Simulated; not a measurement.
All cells below were computed with PBE (plane-wave PAW, no spin polarisation, atoms fixed as given).

**Question.** Which of them gave these results: gap on the mesh 4.22 eV, pressure 2.2 GPa, largest force 0.41 eV/Å, largest positive Bader charge +1.55 e?
A.
InHO2 (420 eV, 5×6×8 mesh on the cell that ran, as a rule the primitive one, fermi-dirac 0.0454 eV)
Space group Pmn2_1 (No. 31). a = 3.265 Å, b = 4.554 Å, c = 5.253 Å, α = 90.00°, β = 90.00°, γ = 90.00°
```tsv
atom	site	symmetry	x	y	z
H	2a	m..	0.0000	0.7870	0.4800
O	2a	m..	0.0000	0.9820	0.3640
O	2a	m..	0.0000	0.5220	0.6380
In	2a	m..	0.0000	0.7356	0.0000
```
B.
GaCl3 (420 eV, 5×5×5 mesh on the cell that ran, as a rule the primitive one, fermi-dirac 0.1 eV)
Space group C2/m (No. 12). a = 11.984 Å, b = 6.876 Å, c = 7.071 Å, α = 90.00°, β = 125.69°, γ = 90.00°
```tsv
atom	site	symmetry	x	y	z
Cl	4g	2	0.0000	0.7369	0.0000
Cl	4i	m	0.8076	0.5000	0.4409
Cl	4i	m	0.1787	0.0000	0.8047
Ga	4i	m	0.3413	0.0000	0.7700
```
C.
CdBiClO2 (420 eV, 4×6×5 mesh on the cell that ran, as a rule the primitive one, fermi-dirac 0.1 eV)
Space group P2_1/m (No. 11). a = 6.044 Å, b = 4.129 Å, c = 7.569 Å, α = 90.00°, β = 101.53°, γ = 90.00°
```
atom  site  symmetry       x       y       z
   O    2e         m  0.5130  0.7500  0.8640
   O    2e         m  0.5550  0.7500  0.4000
  Cl    2e         m  0.0360  0.2500  0.8182
  Cd    2e         m  0.6637  0.2500  0.9092
  Bi    2e         m  0.3101  0.7500  0.5954
```

**Answer.** B. The others gave InHO2: gap 2.20 eV, 8.4 GPa; CdBiClO2: gap 3.03 eV, 4.9 GPa.

Origins: InHO2, a database entry at a rescaled volume; CdBiClO2, a database entry at a rescaled volume; GaCl3, a database entry at a rescaled volume. Caveats for one or more cells: no spin-orbit coupling, which can shift this gap by tenths of an eV.

Timing: 3 timed runs behind this (inputs of 8 to 10 atoms) took 90 s to 1.9 min of wall time each, on one thread (processor not recorded). The program was a development build.
